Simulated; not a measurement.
**SrMn2As2**

Level of theory: DFT, PBE with spin–orbit coupling, two-component spinors; plane waves to 420 eV with PAW datasets, 8×8×4 k-mesh, Gaussian smearing of 0.05 eV; PAW files: the program's generated set soft_2.

```
As Mn Sr
1.0
     4.04283    0.00000    0.00000
    -2.02141    3.50119    0.00000
     0.00000    0.00000    7.34536
As Mn Sr
2 2 1
Direct
  0.66667 0.33333 0.71658
  0.33333 0.66667 0.28342
  0.66667 0.33333 0.38868
  0.33333 0.66667 0.61132
  0.00000 0.00000 0.00000
```

The chain of runs began from a structure of the Materials Project database, expanded in volume; all values here are this work's own. Such entries can be computed or ordered models and not known phases.

Magnetic state: ferromagnetic, site spin moments Mn 2.51 μB, along [001] (Cartesian), which lowers the symmetry.

The run above is the reference. The same cell was run again with other input settings; several of them aren't fit for production, so the rows show the settings' effect and aren't properties of the material.

```tsv
keys changed	outcome	ΔE (meV/atom)	P (GPa)	gap on the mesh (eV)	cell moment (μB)	largest force component (eV/Å)	SCF iterations	rough core-seconds	new warnings
none (reference)	converged	0.0	0.0	metal	5.39	0.005	–	–	–
scf.convergence.dr2_threshold: 1e-05	converged	0.0	0.0	metal	5.39	0.005	18	200	force scf threshold loose
accuracy: "low"; basis.xc_grid: 2	converged	0.0	0.0	metal	5.39	0.005	19	190	–
```

These changes also left energy (to 0.1 meV/atom), pressure, gap, moment and forces as in the reference: scf.mixing.preconditioner: "kerker_dos".

ΔE is the energy with the smearing extrapolated to zero. It is left out where the change alters the Hamiltonian or the spin treatment. The varied runs start from atomic densities (corrected by the program's trained start where that serves), with the default search for lower states unless a row changes it, while the reference went on from a saved state, so a magnet may end in another state whatever the setting.

(1) What happens with these changes: scf.occupations.method: "gaussian" → "methfessel_paxton"; scf.occupations.width: 0.05 → 0.001?

Answer:

(1) outcome converged, ΔE (meV/atom) -0.1, P (GPa) 0.0, gap on the mesh (eV) metal, cell moment (μB) 5.41, largest force component (eV/Å) 0.011, SCF iterations 17, rough core-seconds 180.

3 further runs (cut off, refused for memory, with changed atoms or starts, or in doubt) are left out.

Of the reference: Site moments are of spin, integrated over Gaussian weights of 0.5 Å, which gives about a tenth less on f atoms than spheres do. No antiparallel order was tried.

Hardware for the timed runs behind this: 4 threads of Arm Neoverse V1. The hosts were shared, and the program was a development build.
